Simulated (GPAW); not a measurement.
# ZrSe2 (P-3m1) in GPAW: settings compared

The runs below take ZrSe2 through band structure, with LDA, r2SCAN.

Program: GPAW 26.7.0. These are calculated values, not measurements. Logs are shortened: lines on timing, memory, paths and dates and some standing lists are left out, and cuts for length are marked. The log counts tension as positive stress, the text compression.

**Experimental background.**

“Stress-Tuned Optical Transitions in Layered 1T-MX2 (M= Hf, Zr, Sn; X= S, Se) Crystals”, 2022, arxiv:2210.12074 quotes, for a bulk crystal of ZrSe2: band gap 1.2 eV (indirect).

The results are compared with them further down.

## Step 1: Starting point

Symmetry: P-3m1, No. 164, trigonal system. The conventional cell has a = 3.798 Å, b = 3.798 Å, c = 6.192 Å, α = 90.00°, β = 90.00°, γ = 120.00°. Zr (site symmetry -3m) is surrounded by 6 Se at 2.68 Å. Se (site symmetry 3m) is surrounded by 3 Zr at 2.68 Å.

## Step 2: Band structure, LDA, spin-orbit coupling, no magnetisation

run.py

```python
import numpy as np
from ase.dft.bandgap import bandgap
from ase.io import read, write
from ase.units import GPa
from gpaw import GPAW, PW
from gpaw.spinorbit import soc_eigenstates

atoms = read('ZrSe2.xyz')

calc = GPAW(mode=PW(600),
            xc='LDA',
            kpts={'size': (6, 6, 3), 'gamma': True},
            occupations={'name': 'fermi-dirac', 'width': 0.05},
            nbands=24,
            convergence={'density': 1e-05, 'energy': 1e-05},
            maxiter=150,
            txt='gpaw.txt')
atoms.calc = calc
energy = atoms.get_potential_energy()
forces = atoms.get_forces()
stress = atoms.get_stress()
calc.write('gs.gpw')
write('result.traj', atoms)
print(f'Energy: {energy:.6f} eV')
print('Forces (eV/A):')
print(forces.round(4))
print('Stress (GPa):', (stress / GPa).round(3))
print('Fermi level:', round(calc.get_fermi_level(), 4), 'eV')
print(f'Gap: {bandgap(calc)[0]:.4f} eV, direct: {bandgap(calc, direct=True)[0]:.4f} eV')

path = atoms.cell.bandpath('GMKGALHA,LM,KH', npoints=100, eps=1e-4)
bs_calc = calc.fixed_density(kpts=path, symmetry='off', nbands=39,
                             convergence={'bands': 'CBM+6.0', 'eigenstates': 1e-6}, txt='bands.txt')
bs = bs_calc.band_structure()
bs.write('bs.json')
print(f'Gap on the path: {bandgap(bs_calc)[0]:.4f} eV')

soc = soc_eigenstates(bs_calc, theta=90, phi=0)
np.savetxt('soc_bands.dat', soc.eigenvalues(), fmt='%.4f')
mesh = soc_eigenstates('gs.gpw', theta=90, phi=0)
np.savetxt('soc_mesh.dat', mesh.eigenvalues(), fmt='%.4f')
print('Fermi level with spin-orbit coupling:', round(mesh.fermi_level, 4), 'eV')
```

ZrSe2.xyz

```xyz
3
Lattice="3.7980000000 0.0000000000 0.0000000000 -1.8990000000 3.2891644836 0.0000000000 0.0000000000 0.0000000000 6.1920000000" Properties=species:S:1:pos:R:3 pbc="T T T"
Zr     0.0000000000      0.0000000000      0.0000000000
Se     1.8990000002      1.0963881611      4.6440000000
Se    -0.0000000002      2.1927763225      1.5480000000
```

Potentials or basis: the program's PAW data sets (release 1.2.1) made for this functional, pw.

Launch:

```
OMP_NUM_THREADS=1 python run.py
```

gpaw.txt:

```text
__  _  _
 | _ |_)|_||  |
 |__||  | ||/\| - 26.7.0

Input parameters:
  mode=PW(ecut=600.0),
  convergence={'density': 1e-05, 'energy': 1e-05},
  kpts=MonkhorstPack(size=(6, 6, 3), gamma=True),
  maxiter=150,
  nbands=24,
  occupations=Occupations(name='fermi-dirac', width=0.05),
  xc=XC(name='LDA')

Diagonalizing LCAO Hamiltonian
Converting LCAO to pw mode

            Se

        Se

       Zr

Atoms  # Å, Bohr magnetons
|   | symbol |         x |        y |        z |    initial magnetic moments |
|---|--------|-----------|----------|----------|-----------------------------|
| 0 |     Zr |  0.000000 | 0.000000 | 0.000000 | ( 0.0000,  0.0000,  0.0000) |
| 1 |     Se |  1.899000 | 1.096388 | 4.644000 | ( 0.0000,  0.0000,  0.0000) |
| 2 |     Se | -0.000000 | 2.192776 | 1.548000 | ( 0.0000,  0.0000,  0.0000) |

Unit cell  # Å
| periodic |         x |        y |        z |  lengths |     angles |
|----------|-----------|----------|----------|----------|------------|
|      yes |  3.798000 | 0.000000 | 0.000000 | 3.798000 |  90.000000 |
|      yes | -1.899000 | 3.289164 | 0.000000 | 3.798000 |  90.000000 |
|      yes |  0.000000 | 0.000000 | 6.192000 | 6.192000 | 120.000000 |

Number of symmetries: 12
Symmetry operations  # r_c * U_cc + t_c -> r_c
|    | kind |            matrix            |
|----|------|------------------------------|
|  0 |  σ   |  1, 1, 0,  0,-1, 0,  0, 0, 1 |
|  1 |  S6  |  1, 1, 0, -1, 0, 0,  0, 0,-1 |
|  2 |  E   |  1, 0, 0,  0, 1, 0,  0, 0, 1 |
|  3 |  C2  |  1, 0, 0, -1,-1, 0,  0, 0,-1 |
|  4 |  C2  |  0, 1, 0,  1, 0, 0,  0, 0,-1 |
|  5 |  C3  |  0, 1, 0, -1,-1, 0,  0, 0, 1 |
|  6 |  S6  |  0,-1, 0,  1, 1, 0,  0, 0,-1 |
|  7 |  σ   |  0,-1, 0, -1, 0, 0,  0, 0, 1 |
|  8 |  σ   | -1, 0, 0,  1, 1, 0,  0, 0, 1 |
|  9 |  i   | -1, 0, 0,  0,-1, 0,  0, 0,-1 |
| 10 |  C3  | -1,-1, 0,  1, 0, 0,  0, 0, 1 |
| 11 |  C2  | -1,-1, 0,  0, 1, 0,  0, 0,-1 |

BZ-sampling:
  Number of BZ points: 108
  Number of IBZ points: 17

  Monkhorst-Pack size: [6, 6, 3]
  Monkhorst-Pack shift: [0.08333333333333333, 0.08333333333333333, 0.0]

K-points  # in reciprocal-cell coordinates
|     |                                coordinates |     weight |
|-----|--------------------------------------------|------------|
|   0 | (  0.00000000,   0.00000000,   0.00000000) | 0.00925926 |
|   1 | (  0.00000000,   0.00000000,   0.33333333) | 0.01851852 |
|   2 | (  0.16666667,   0.00000000,  -0.33333333) | 0.05555556 |
|   3 | (  0.16666667,   0.00000000,   0.00000000) | 0.05555556 |
|   4 | (  0.16666667,   0.00000000,   0.33333333) | 0.05555556 |
|   5 | (  0.33333333,  -0.16666667,   0.00000000) | 0.05555556 |
|   6 | (  0.33333333,  -0.16666667,   0.33333333) | 0.11111111 |
|   7 | (  0.33333333,   0.00000000,  -0.33333333) | 0.05555556 |
|   8 | (  0.33333333,   0.00000000,   0.00000000) | 0.05555556 |
|   9 | (  0.33333333,   0.00000000,   0.33333333) | 0.05555556 |
| ... |                                            |            |
|  16 | (  0.50000000,   0.50000000,   0.33333333) | 0.05555556 |

Plane wave coefficients: 2595
Cutoff: 600.0 eV

Spin-components: 1 (collinear spins)
Bands:           24
Projectors:      16
Spin-degeneracy: 2
Datatype:        complex128

Parallelization:
  kpt:    1
  domain: 1
  band:   1

Density:
  Valence electrons: 24.0
  Components: 1
  Grid points: [24 24 35]
  Charge: 0.0  # |e|

Potential:
  Grid points: [24 24 35]

species:
  Zr:
    name:    Zirconium
    Z:       40.0
    valence: 12
    core:    28
    charge:  0.0  # [|e|]
    compensation charges:
      type: gauss
      rc: 0.40  # [Å]
      lmax: 2
    cutoffs:
      filter: 2.39  # [Å]
      core: 1.59  # [Å]
    projectors
    | kind |    occ | energy [eV] | rcut [Å] |
    |------|--------|-------------|----------|
    |   4s |  2.000 |     -54.491 |    1.323 |
    |   5s |  2.000 |      -4.587 |    1.323 |
    |   4p |  6.000 |     -32.510 |    1.334 |
    |   5p |  0.000 |      -1.548 |    1.334 |
    |   4d |  2.000 |      -3.736 |    1.244 |
    |    d |        |      23.475 |    1.244 |

    Using partial waves for Zr as LCAO basis

  Se:
    name:    Selenium
    Z:       34.0
    valence: 6
    core:    28
    charge:  0.0  # [|e|]
    compensation charges:
      type: gauss
      rc: 0.27  # [Å]
      lmax: 2
    cutoffs:
      filter: 1.77  # [Å]
      core: 2.67  # [Å]
    projectors
    | kind |    occ | energy [eV] | rcut [Å] |
    |------|--------|-------------|----------|
    |   4s |  2.000 |     -17.472 |    0.847 |
    |   4p |  4.000 |      -6.656 |    1.005 |
    |    s |        |       9.739 |    0.847 |
    |    p |        |      20.555 |    1.005 |
    |    d |        |       0.000 |    0.847 |

    Using partial waves for Se as LCAO basis

Reference energy: -229820.909977  # eV

eigensolver:
  PPCG
  Converge bands: occupied
  niter=2

density mixing:
  MSR1-Mixer
  Pratt-step length: 0.05
  Maximum mixing coefficient: 0.75
  Old densities: 10
  SVD Regularization: 0.005
  Good broyden scale: 1.0
  Trust region scale: 1.0
  Backstep threshold: 4.0
  History deletion threshold: 6.0
  Fourier metric: weight=20.0, sigma=0.015

occupation numbers:
  Fermi-Dirac:
    width: 0.0500  # eV

poisson solver:
  ecut: 4800.0  # eV

xc functional:
  name: None

convergence criteria:
[... 6 lines left out ...]
|iter     | |      energy | eigst |  dens |
|---------|-|-------------|-------|-------|
|iter:   1| |  -20.994446 | +0.05 |       |
|iter:   2| |  -20.885928 | -1.92 | -1.10 |
|iter:   3| |  -20.528746 | -1.59 | -1.15 |
|iter:   4| |  -20.520349 | -2.58 | -1.64 |
|iter:   5| |  -20.516549 | -3.11 | -1.94 |
|iter:   6| |  -20.513368 | -3.88 | -2.14 |
|iter:   7| |  -20.513369 | -5.56 | -3.36 |
|iter:   8| |  -20.513371c| -6.54 | -3.81 |
|iter:   9| |  -20.513371c| -7.68c| -4.57 |
|iter:  10| |  -20.513371c| -8.06c| -5.39c|

Converged in 10 steps
Energy contributions relative to reference atoms: (reference = -229820.909977)

Energy contributions:
  Kinetic:          19.704759
  Coulomb:         -22.562713
  Zero:              0.346745
  External:          0.000000
  Xc:              -18.001705
  Entropy:          -0.000912
  Spinorbit:         0.000000
  ----------------------------
  Free energy:     -20.513827
  Extrapolated:    -20.513371

dipole moment: (-6.942347, -12.024498, -22.636658)  # |e|*Ang

Fermi level: 5.508
Eigenvalues  # (at kpt = [0.000, 0.000, 0.000])
| band index |      eig [eV] | occ [0-2] |
|------------|---------------|-----------|
|          0 |       -43.995 |     2.000 |
|        ... |               |           |
|          4 |        -7.905 |     2.000 |
|          5 |        -6.648 |     2.000 |
|          6 |         0.633 |     2.000 |
|          7 |         2.623 |     2.000 |
|          8 |         2.623 |     2.000 |
|          9 |         5.303 |     1.968 |
[... 8 lines left out ...]
|         18 |        10.300 |     0.000 |
|         19 |        14.256 |     0.000 |
|        ... |               |           |
|         23 |        18.241 |     0.000 |

Gap: 0.373 eV
Transition (v -> c):
  (s=0, k=0, n=11, [0.00, 0.00, 0.00]) -> (s=0, k=16, n=12, [0.50, 0.50, 0.33])
Direct/indirect transitions are different
Direct gap: 0.969 eV
Transition at: (s=0, k=0, n=11, [0.00, 0.00, 0.00])

Forces  # eV/Ang
|        x |       y |        z |
|----------|---------|----------|
|  0.00000 | 0.00000 |  0.00000 |  # Zr   0
|  0.00000 | 0.00000 |  0.12760 |  # Se   1
| -0.00000 | 0.00000 | -0.12760 |  # Se   2

Stress tensor  # eV/Ang^3
|        x |        y |        z |
|----------|----------|----------|
| 0.024407 | 0.000000 | 0.000000 |
| 0.000000 | 0.024407 | 0.000000 |
| 0.000000 | 0.000000 | 0.014124 |

# Writing to gs.gpw (mode='')
```

stdout:

```text
Energy: -20.513371 eV
Forces (eV/A):
[[ 0.      0.      0.    ]
 [ 0.      0.      0.1276]
 [-0.      0.     -0.1276]]
Stress (GPa): [3.911 3.911 2.263 0.    0.    0.   ]
Fermi level: 5.5085 eV
Gap: 0.3732 eV, direct: 0.9693 eV
Gap on the path: 0.2803 eV
Fermi level with spin-orbit coupling: 5.5766 eV
```

bands.txt:

```text
Diagonalizing LCAO Hamiltonian
Converting LCAO to pw mode
convergence criteria:
- Maximum integral of absolute [eigenst]ate change: 1e-06 eV^2 / valence electron
maximum number of iterations: 150

SCF iterations
|iter     | |      energy | eigst |  dens |
|---------|-|-------------|-------|-------|
|iter:   1| |             | +0.80 |       |
[... 105 lines left out ...]
         [0.33333333, 0.33333333, 0.        ],
         [0.33333333, 0.33333333, 0.07142857],
         [0.33333333, 0.33333333, 0.14285714],
         [0.33333333, 0.33333333, 0.21428571],
         [0.33333333, 0.33333333, 0.28571429],
         [0.33333333, 0.33333333, 0.35714286],
         [0.33333333, 0.33333333, 0.42857143],
         [0.33333333, 0.33333333, 0.5       ]])),
  maxiter=150,
  nbands=39,
  occupations=Occupations(name='fermi-dirac', width=0.05),
  symmetry=Symmetry(point_group=False, time_reversal=False),
  xc=XC(name='LDA')
```

Run time: 2.1 min. Hardware: 1 thread of Arm Neoverse V1, shared host; peak memory 0.46 GiB.

What came out:

```
Free energy             : -20.5138 eV
Pressure                : -3.4 GPa
Largest force           : 0.128 eV/Å
Band gap on the k mesh  : 0.22 eV, indirect (least direct gap 0.81 eV)
Band gap along the path : 0.14 eV, indirect (least direct gap 0.81 eV)
```

Forces on the atoms (eV/Å):
```
Zr   0.000  0.000  0.000
Se   0.000  0.000  0.128
Se   0.000  0.000 -0.128
```

Stress tensor (GPa, compression positive):
```
-3.91  0.00  0.00
 0.00 -3.91  0.00
 0.00  0.00 -2.26
```

Levels at the corners of the path, in eV from the valence-band top:
| point | band 21 | band 22 | band 23 | band 24 | band 25 | band 26 | band 27 | band 28 |
| --- | --- | --- | --- | --- | --- | --- | --- | --- |
| Γ | -0.03 | -0.03 | 0.00 | 0.00 | 0.81 | 0.81 | 0.82 | 0.82 |
| M | -2.32 | -2.32 | -1.49 | -1.49 | 0.34 | 0.34 | 2.27 | 2.27 |
| K | -2.45 | -2.45 | -1.89 | -1.89 | 1.44 | 1.44 | 2.33 | 2.33 |
| Γ | -0.03 | -0.03 | 0.00 | 0.00 | 0.81 | 0.81 | 0.82 | 0.82 |
| A | -0.52 | -0.52 | -0.20 | -0.20 | 0.78 | 0.78 | 0.79 | 0.79 |
| L | -1.33 | -1.33 | -0.99 | -0.99 | 0.14 | 0.14 | 2.27 | 2.27 |
| H | -2.16 | -2.16 | -2.12 | -2.12 | 1.51 | 1.51 | 1.92 | 1.92 |
| A | -0.52 | -0.52 | -0.20 | -0.20 | 0.78 | 0.78 | 0.79 | 0.79 |
| L | -1.33 | -1.33 | -0.99 | -0.99 | 0.14 | 0.14 | 2.27 | 2.27 |
| M | -2.32 | -2.32 | -1.49 | -1.49 | 0.34 | 0.34 | 2.27 | 2.27 |
| K | -2.45 | -2.45 | -1.89 | -1.89 | 1.44 | 1.44 | 2.33 | 2.33 |
| H | -2.16 | -2.16 | -2.12 | -2.12 | 1.51 | 1.51 | 1.92 | 1.92 |

Caveat: spin-orbit coupling was added after a scalar SCF, so levels and gaps hold it while energy, forces, pressure and moments don't; this program's spin-orbit splittings come out too wide for heavy elements; the mesh misses the band edges, which the band path finds closer together.

[end of part 1 of 2]
